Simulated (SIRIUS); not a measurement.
NdTe in SIRIUS: convergence with wave cutoff

Input of the first run (wave cutoff 206.9 eV); the others differ in this setting and in those tied to it:

sirius.json

```json
{
  "control": {
    "processing_unit": "cpu",
    "verbosity": 2,
    "num_bands_to_print": 17,
    "print_forces": true,
    "print_stress": true
  },
  "parameters": {
    "electronic_structure_method": "pseudopotential",
    "xc_functionals": ["XC_GGA_X_PBE", "XC_GGA_C_PBE"],
    "gk_cutoff": 3.9,
    "pw_cutoff": 11.05,
    "ngridk": [3, 3, 3],
    "shiftk": [0, 0, 0],
    "smearing": "fermi_dirac",
    "smearing_width": 0.0018374661,
    "num_bands": 17,
    "num_mag_dims": 1,
    "num_dft_iter": 100,
    "energy_tol": 1e-08,
    "density_tol": 1e-06
  },
  "iterative_solver": {
    "type": "davidson",
    "min_tolerance": 1e-10
  },
  "mixer": {
    "type": "anderson",
    "beta": 0.5,
    "max_history": 8
  },
  "settings": {
    "tol_ne": 1e-10,
    "smooth_initial_mag": true
  },
  "unit_cell": {
    "lattice_vectors": [
      [0.0, 5.916732496203, 5.916732496203],
      [5.916732496203, 0.0, 5.916732496203],
      [5.916732496203, 5.916732496203, 0.0]
    ],
    "atom_coordinate_units": "lattice",
    "atom_types": ["Nd", "Te"],
    "atom_files": {
      "Te": "Te.json",
      "Nd": "Nd.json"
    },
    "atoms": {
      "Nd": [
        [0.0, 0.0, 0.0, 0.0, 0.0, 3.0]
      ],
      "Te": [
        [0.5, 0.5, 0.5, 0.0, 0.0, 0.0]
      ]
    }
  }
}
```

Potentials or basis: SSSP 1.3.0 PBE efficiency.

Run with:

```bash
$ upf_to_json Te_pbe_v1.uspp.F.UPF
$ upf_to_json Nd.paw.z_14.atompaw.wentzcovitch.v1.2.upf
$ OMP_NUM_THREADS=1 sirius.scf --input=sirius.json --output=out.json --task=0
```

Hardware: 1 thread of Arm Neoverse V1, on a shared host.

```csv
wave cutoff,"energy less the tightest run, at zero smearing (meV/atom)",pressure (GPa),absolute moment (μB),SCF cycles,CPU time (s),peak memory (GiB)
206.9 eV,663.41,-17.76,3.67,31,67,0.26
298 eV,38.40,3.13,3.68,51,140,0.36
405.6 eV,13.93,3.14,3.68,36,100,0.51
529.8 eV,2.63,3.46,3.68,40,150,0.62
670.5 eV,1.25,3.44,3.68,46,230,0.84
827.8 eV,0.31,3.48,3.68,40,230,1.1
1094.7 eV,0.00,3.48,3.68,33,230,1.5
1398.9 eV,timed out after 370 s,-,-,-,-,-
```

Against the tightest run, the energy stays within 1 meV/atom from 827.8 eV on; the pressure stays within 0.1 GPa from 529.8 eV on; the absolute moment stays within 0.02 μB from 206.9 eV on. The tightest run that finished is the yardstick and may itself not be fully converged.

Caveat, for the tightest run too: the k mesh is coarse (spacing up to 0.58 Å⁻¹), so the values aren't converged; the magnetic or orbital state may not be the lowest. The state reached can hang on the start; a lower one may exist.
